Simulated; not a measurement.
# Ti2O: further runs on the relaxed cell

An exercise on one series of results from a longer session: the logs are not shown, and one member is left open.

Method: DFT PBE+U, scalar-relativistic, plane waves, PAW.

2 further runs of the same task are left out: 2 set aside as unsound or not needed.

## The starting structure

The structure is trigonal, space group P-3m1 (No. 164). Conventional cell: a = 2.995 Å, b = 2.995 Å, c = 4.886 Å, α = 90.00°, β = 90.00°, γ = 120.00°. Around Ti (site symmetry 3m) lie 3 O at 2.17 Å. O (site symmetry -3m) is surrounded by 6 Ti at 2.17 Å.

Coordinates:

```cif
data_structure
_symmetry_space_group_name_H-M 'P-3m1'
_symmetry_Int_Tables_number 164
_cell_length_a 2.9946
_cell_length_b 2.9946
_cell_length_c 4.8865
_cell_angle_alpha 90.000
_cell_angle_beta 90.000
_cell_angle_gamma 120.000
_cell_volume 37.95
loop_
_atom_site_label
_atom_site_type_symbol
_atom_site_symmetry_multiplicity
_atom_site_Wyckoff_symbol
_atom_site_fract_x
_atom_site_fract_y
_atom_site_fract_z
_atom_site_occupancy
Ti1 Ti 2 d 0.66667 0.33333 0.26870 1
O1 O 1 a 0.00000 0.00000 0.00000 1
```

This cell was relaxed beforehand with the same method: volume 12.65 Å³/atom, gap on the mesh none (metal).

The first run:

Contents of input.yaml:

```yaml
crystal:
  lattice:
    - [2.9643610732, 0.0, 0.0]
    - [-1.4821805366, 2.5672119953, 0.0]
    - [0.0, 0.0, 4.837133665]
  atoms:
    - { symbol: Ti, position: [0.6666666667, 0.3333333333, 0.2686973748] }
    - { symbol: Ti, position: [0.3333333333, 0.6666666667, 0.7313026252] }
    - { symbol: O, position: [0.0, 0.0, 0.0] }
basis:
  ecutwfc: 420
kpoints:
  mp_grid: { grid: [18, 18, 10] }
hamiltonian:
  xc: pbe
  hubbard: { sites: [{ species: Ti, l: d, u_eff: 4.0 }] }
scf:
  occupations: { method: gaussian, width: 0.1 }
output:
  forces: true
  stress: true
  eigenvalues: true
relax:
  adjacent_minimum: "off"
  f_tol: 0.01
  max_steps: 30
  cell: { stress_tol: 0.1, fix: [volume] }
```

Started as:

```
$ dft run input.yaml --threads 1 --pin off --max-ram 2560MiB --backend cpu --events-out ev --progress --plain --runs-dir out
```

Among the steps run: The cell scaled to 0.97 of its volume; Volume × 1.03; Point at V/V0 = 0.94; Volume × 1.06; Volume × 0.91; The cell scaled to 1.10 of its volume; Point at V/V0 = 0.88.

One table of the session follows, with a row left open; its other results are not shown here.

It belongs to the step «Equation of state». 

```
volume (Å³/atom)  energy above the lowest point (meV/atom)  pressure (GPa)
          11.132                                     118.6           28.12
          11.511                                         ?               ?
          11.891                                      26.2           11.80
          12.270                                       6.1            5.41
          12.650                                       0.0           -0.01
          13.029                                       5.7           -4.63
          13.409                                      21.5           -8.51
          13.915                                      55.4          -12.69
```

Estimate the missing values for volume (Å³/atom) = 11.511.

Worked estimate for «energy above the lowest point (meV/atom)». A straight line through the neighbours (11.132, 118.6) and (11.891, 26.2) gives 118.6 + (26.2 − 118.6) × (11.511 − 11.132) / (11.891 − 11.132) = 72.5; a parabola fitted to 3 rows on both sides gives 63.8.

The run gave: energy above the lowest point (meV/atom): 62.7; pressure (GPa): 19.30. In «energy above the lowest point (meV/atom)» the line misses by +9.8 and the parabola by +1.1.

Limits of these values: The final runs have no spin polarisation, so no magnetic state was tried and one may lie lower. Warnings in the runs' records: filled band counts differ across k points.

Wall times with 3 atoms in the input, where recorded: PBE+U fixed-volume relaxation (7 runs), 41 to 48 s each on one thread of Intel Xeon 6975P-C (Granite Rapids); PBE+U cell relaxation, 81 s on one thread of Arm Neoverse V2. The times give a sense of scale, and aren't a controlled comparison. The hosts were shared with other jobs. The program was a development build.
